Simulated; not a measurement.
Input for the program (plane-wave DFT, PAW):

```yaml
crystal:
  lattice:
    - [3.9498090653, 0.0, 0.0]
    - [0.0, 3.9498090653, 0.0]
    - [0.0, 0.0, 3.9498090653]
  atoms:
    - { symbol: Mg, position: [0.0, 0.0, 0.0] }
    - { symbol: Pd, position: [0.0, 0.5, 0.5] }
    - { symbol: Pd, position: [0.5, 0.5, 0.0] }
    - { symbol: Pd, position: [0.5, 0.0, 0.5] }
basis:
  ecutwfc: 500
kpoints:
  mp_grid: { grid: [10, 10, 10] }
hamiltonian:
  xc: r2scan
scf:
  occupations: { method: gaussian, width: 0.1 }
output:
  forces: true
  stress: true
  eigenvalues: true
  populations: true
```

It can be run as
```bash
dft run input.yaml --threads 1 --pin off --backend cpu --events-out ev --progress --plain --runs-dir out  # memory cap (--max-ram) not shown
```

These are results of DFT r2SCAN, scalar-relativistic, plane waves, PAW, not measurements.

Abridged output (iterations and final results):

```
SCF iter   1: F=—  HF=-22885.478381 eV  |F-HF|=—  |Δ(HF+E_count)|=         —  Δρ=1.91e-2  dr2=1.86e-1  dr2_τ=3.19e-2  ethr=1.77e-3  ⟨swp⟩=5.5  Hψ=8348  notcnv=0  defer=11
SCF iter   2: F=—  HF=-22885.511781 eV  |F-HF|=—  |Δ(HF+E_count)|=   3.34e-2  Δρ=7.95e-3  dr2=1.83e-2  dr2_τ=3.56e-3  ethr=2.90e-4  ⟨swp⟩=2.1  Hψ=3630  notcnv=0  defer=92
SCF iter   3: F=—  HF=-22885.512843 eV  |F-HF|=—  |Δ(HF+E_count)|=   1.06e-3  Δρ=3.67e-3  dr2=8.87e-3  dr2_τ=2.70e-4  ethr=2.86e-5  ⟨swp⟩=2.1  Hψ=3300  notcnv=0  defer=92
SCF iter   4: F=—  HF=-22885.511632 eV  |F-HF|=—  |Δ(HF+E_count)|=   1.21e-3  Δρ=8.06e-4  dr2=6.18e-4  dr2_τ=2.75e-5  ethr=1.39e-5  ⟨swp⟩=2.2  Hψ=2706  notcnv=0  defer=92
SCF iter   5: F=—  HF=-22885.511697 eV  |F-HF|=—  |Δ(HF+E_count)|=   6.48e-5  Δρ=3.88e-4  dr2=1.13e-4  dr2_τ=1.95e-6  ethr=9.65e-7  ⟨swp⟩=2.0  Hψ=2735  notcnv=0  defer=92
SCF iter   6: F=—  HF=-22885.511707 eV  |F-HF|=—  |Δ(HF+E_count)|=   1.08e-5  Δρ=1.14e-4  dr2=9.39e-6  dr2_τ=2.03e-7  ethr=1.76e-7  ⟨swp⟩=2.1  Hψ=3172  notcnv=0  defer=92
SCF iter   7: F=—  HF=-22885.511712 eV  |F-HF|=—  |Δ(HF+E_count)|=   5.09e-6  Δρ=2.74e-5  dr2=3.19e-7  dr2_τ=2.15e-8  ethr=1.47e-8  ⟨swp⟩=2.0  Hψ=3684  notcnv=0  defer=92
SCF iter   8: F=-22885.511713 eV  HF=-22885.511713 eV  |F-HF|=5.65e-9  |Δ(HF+E_count)|=   6.08e-7  Δρ=8.84e-6  dr2=6.12e-8  dr2_τ=1.21e-9  ethr=1.56e-10  ⟨swp⟩=8.4  Hψ=8829  notcnv=0
SCF 1 converged in 8 iterations: F = -22885.511713 eV  dr2 = 6.12e-8
SCF converged after 8 iterations
Free energy (F): -22885.511713 eV
Harris-Foulkes:  -22885.511713 eV  (|F-HF|=5.65e-9)
Internal energy: -22885.496655 eV  (E = F + TS)
E sigma→0 (E₀):  -22885.504184 eV
Entropy (-TS):   -0.015058 eV (-3.764 meV/atom)
Fermi energy:    16.093990 eV
--- Per-component energies (eV) ---
  E_band       = -907.897984
  E_kinetic    = 1625.615163
  E_local      = -7251.397746  (includes V_loc(G=0)·N_el)
  E_nonlocal   = 747.740009
  E_hartree    = 2871.682249
  E_xc         = -509.231687
  E_vxc        = -740.204957  (∫ρ·V_xc dr)
  E_paw        = -11613.246055  (= ΣΔE_a)
  E_vpaw       = -1088.111856  (= ΣTr[D̂ρ^β])
  E_aug_tail   = 0.000323  (compensation charges beyond the density's cutoff)
  E_vtau       = 55.080026  (kinetic-family band-sum trace: ∫τ·v_τ [+ j·A + Jᵃ·Aᵃ] dr)
  E_ewald      = -8755.276442
  E_core_change = -1.382468  (= ΣΔE_core)
  E_smearing   = -0.015058  (= −TS)
--- Forces (eV/Å), atoms counted from 1 ---
  atom   1  Mg     0.00000000     0.00000000     0.00000000
  atom   2  Pd     0.00000000     0.00000000     0.00000000
  atom   3  Pd     0.00000000     0.00000000     0.00000000
  atom   4  Pd     0.00000000     0.00000000     0.00000000
--- Stress (GPa, compression-positive) ---
       -1.892951       0.000000       0.000000
        0.000000      -1.892951       0.000000
        0.000000       0.000000      -1.892951
  P = ⅓ Tr σ = -1.8930 GPa (-18.930 kbar)
--- Band table (eV; the first three rows and the last of 56) ---
  k-point 0: bands = ["-70.2008", "-70.1524", "-70.1524", "-61.8454", "-35.2109", "-35.2109", "-35.2109", "-35.0680", "-35.0680", "-35.0680", "-34.9543", "-34.9543", "-34.9543", "-26.9529", "-26.9529", "-26.9529", "8.7922", "10.8531", "11.7206", "11.7206", "11.7206", "11.7881", "11.7881", "14.2205", "14.2205", "14.2205", "15.2703", "15.2703", "15.9363", "16.3508", "16.3508", "16.3508", "18.8519", "18.8519", "18.8519", "24.4751", "24.4751", "26.2081", "28.4268"]
  k-point 1: bands = ["-70.1997", "-70.1534", "-70.1524", "-61.8454", "-35.2074", "-35.2074", "-35.2052", "-35.0689", "-35.0689", "-35.0682", "-34.9607", "-34.9570", "-34.9570", "-26.9531", "-26.9529", "-26.9529", "8.9086", "10.9227", "11.7507", "11.7725", "11.7725", "11.7919", "11.8726", "14.1779", "14.1842", "14.1842", "15.1867", "15.2719", "15.8644", "16.0796", "16.0796", "16.3509", "18.2966", "19.2078", "19.2078", "24.4631", "24.8101", "26.4895", "28.2791"]
  k-point 2: bands = ["-70.1967", "-70.1564", "-70.1523", "-61.8454", "-35.1974", "-35.1974", "-35.1885", "-35.0720", "-35.0720", "-35.0689", "-34.9790", "-34.9639", "-34.9639", "-26.9537", "-26.9531", "-26.9531", "9.2492", "11.1192", "11.7929", "11.8347", "11.9247", "11.9247", "12.1148", "14.0616", "14.0807", "14.0807", "14.9508", "15.2683", "15.5290", "15.5290", "15.6622", "16.3515", "17.1033", "20.0230", "20.0230", "24.4279", "25.0786", "27.4403", "27.4403"]
  k-point 55: bands = ["-70.1683", "-70.1683", "-70.1683", "-61.8453", "-35.2733", "-35.1988", "-35.1988", "-35.1988", "-34.9806", "-34.9806", "-34.9806", "-34.9542", "-34.9542", "-26.9536", "-26.9536", "-26.9536", "10.6943", "11.5853", "11.5853", "11.5853", "13.2071", "13.2071", "13.2071", "14.2501", "14.2501", "14.2501", "14.6629", "14.6629", "16.0135", "16.0135", "16.0135", "16.3642", "16.3642", "16.3642", "17.4039", "21.7015", "21.7015", "21.7015", "22.7015"]
--- Löwdin populations: 4 sites ---
  site symbol q [e]
     0     Mg      9.4621
     1     Pd     17.5892
     2     Pd     17.5892
     3     Pd     17.5892
  spilling = 0.027660 (of n_electrons = 64.000000)
```

The run converged.

Run time: the r2SCAN single point behind this (4 atoms in its input) took 15 s on one thread (processor not recorded). The program was a development build.
